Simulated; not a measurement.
# LaAg, one cell by several methods

```xyz
2
Lattice="3.7600 0.0000 0.0000 0.0000 3.7600 0.0000 0.0000 0.0000 3.7600" Properties=species:S:1:pos:R:3 pbc="T T T"
La    1.8800    1.8800    1.8800
Ag    0.0000    0.0000    0.0000
```

Atom numbers follow the list: La1, Ag2.

The cell is COD entry 9008798, as deposited and not checked against the literature; nothing was relaxed.

No spin–orbit coupling, which matters for the heavy atoms here.

All numbers are computed: DFT, r2SCAN, PAW with the program's default frozen-core files, scalar-relativistic; DFT, r2SCAN, all-electron LAPW, scalar-relativistic.

For PAW: a Γ-centred 9×9×9 k mesh, Fermi–Dirac smearing of 0.08 eV, cutoff 500 eV, no spin polarisation; the PAW files were made with PBE, and the program remakes their frozen cores for this functional. LAPW targets a basis error of 0.25 meV/atom. The runs share mesh, smearing and spin set-up. Plane-wave (PAW) pressures include the program's estimate of the Pulay term.

Stress and pressure are positive in compression.

Levels count from the Fermi level.

| quantity | PAW | LAPW |
| --- | --- | --- |
| pressure (GPa) | 2.69 | 2.71 |
| highest filled level at R (eV) | -1.921 | -1.922 |
| lowest empty level at R (eV) | 0.178 | 0.192 |
| highest filled level at M (eV) | -2.825 | -2.824 |
| lowest empty level at M (eV) | 0.918 | 0.930 |
| highest filled level at X (eV) | -0.006 | -0.008 |
| lowest empty level at X (eV) | 1.409 | 1.406 |

PAW's pressure differs from the LAPW value by -0.02 GPa.

Time and hardware: of two timed runs behind this (inputs of 2 atoms), the shorter needed 16 s of wall time and the longer 33 s, on one thread (processor not recorded). The program was a development build.
